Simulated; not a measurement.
**Li3Sb: properties at the relaxed cell**

One table from this session's results is given with a row withheld; the runs are named, their logs left out.

Program: an electronic-structure code. Level of theory: DFT LDA, scalar-relativistic, plane waves, PAW. These are calculated values, not measurements.

### The starting structure

It takes space group Fm-3m (No. 225, cubic). The conventional cell has a = 6.381 Å, b = 6.381 Å, c = 6.381 Å, α = 90.00°, β = 90.00°, γ = 90.00°. Li (site symmetry m-3m) is surrounded by 8 Li at 2.76 Å. Around Li (site symmetry -43m) lie 4 Li at 2.76 Å and 4 Sb at 2.76 Å. Sb (site symmetry m-3m) has 8 Li at 2.76 Å as nearest neighbours.

Coordinates:

```
CELL_PARAMETERS angstrom
0.00000 3.19037 3.19037
3.19037 0.00000 3.19037
3.19037 3.19037 0.00000
ATOMIC_POSITIONS crystal
Li 0.50000 0.50000 0.50000
Li 0.25000 0.25000 0.25000
Li 0.75000 0.75000 0.75000
Sb 0.00000 0.00000 0.00000
```

This cell was relaxed beforehand with the same method: volume 16.24 Å³/atom, gap on the mesh 0.78 eV.

Set-up of the first run:

Contents of input.yaml:

```yaml
crystal:
  lattice:
    - [0.0, 3.1581436387, 3.1581436387]
    - [3.1581436387, 0.0, 3.1581436387]
    - [3.1581436387, 3.1581436387, 0.0]
  atoms:
    - { symbol: Li, position: [0.5, 0.5, 0.5] }
    - { symbol: Li, position: [0.25, 0.25, 0.25] }
    - { symbol: Li, position: [0.75, 0.75, 0.75] }
    - { symbol: Sb, position: [0.0, 0.0, 0.0] }
basis:
  ecutwfc: 420
kpoints:
  mp_grid: { grid: [8, 8, 8] }
hamiltonian:
  xc: lda
scf:
  occupations: { method: gaussian, width: 0.02 }
output:
  forces: true
  stress: true
  eigenvalues: true
```

Launch:

```
$ dft run input.yaml --threads 1 --pin off --max-ram 2560MiB --backend cpu --events-out ev --progress --plain --runs-dir out
```

Steps of the session up to this table: The cell scaled to 0.97 of its volume; The cell scaled to 1.03 of its volume; Point at V/V0 = 0.94; The cell scaled to 1.06 of its volume; Volume × 0.91; The cell scaled to 1.10 of its volume; Volume × 0.88.

One table of the session follows, with a row left open; its other results are not shown here.

It belongs to the step «Energy against volume». 

```
volume (Å³/atom)  energy above the lowest point (meV/atom)  pressure (GPa)  gap on the mesh (eV)
          14.288                                      33.2            6.05                  0.86
          14.775                                      17.7            4.19                  0.84
          15.262                                       7.4            2.58                  0.82
          15.749                                         ?               ?                     ?
          16.237                                       0.0            0.00                  0.78
          16.724                                       1.6           -1.04                  0.76
          17.211                                       6.2           -1.93                  0.75
          17.860                                      16.1           -2.94                  0.73
```

**Question.** Estimate the row for volume (Å³/atom) = 15.749.

Worked estimate for «energy above the lowest point (meV/atom)». A straight line through the neighbours (15.262, 7.4) and (16.237, 0.0) gives 7.4 + (0.0 − 7.4) × (15.749 − 15.262) / (16.237 − 15.262) = 3.7; a parabola fitted to 4 rows on both sides gives 1.7.

As computed: energy above the lowest point (meV/atom): 1.8; pressure (GPa): 1.19; gap on the mesh (eV): 0.80. In «energy above the lowest point (meV/atom)» the line misses by +1.9 and the parabola by -0.1.

Wall times with 4 atoms in the input, where recorded: LDA single point (7 runs), 1.6 to 2.1 s each; LDA cell relaxation, 11 s. They ran on one thread of Arm Neoverse V1. This isn't a like-for-like benchmark. The hosts were shared, and the program was a development build.
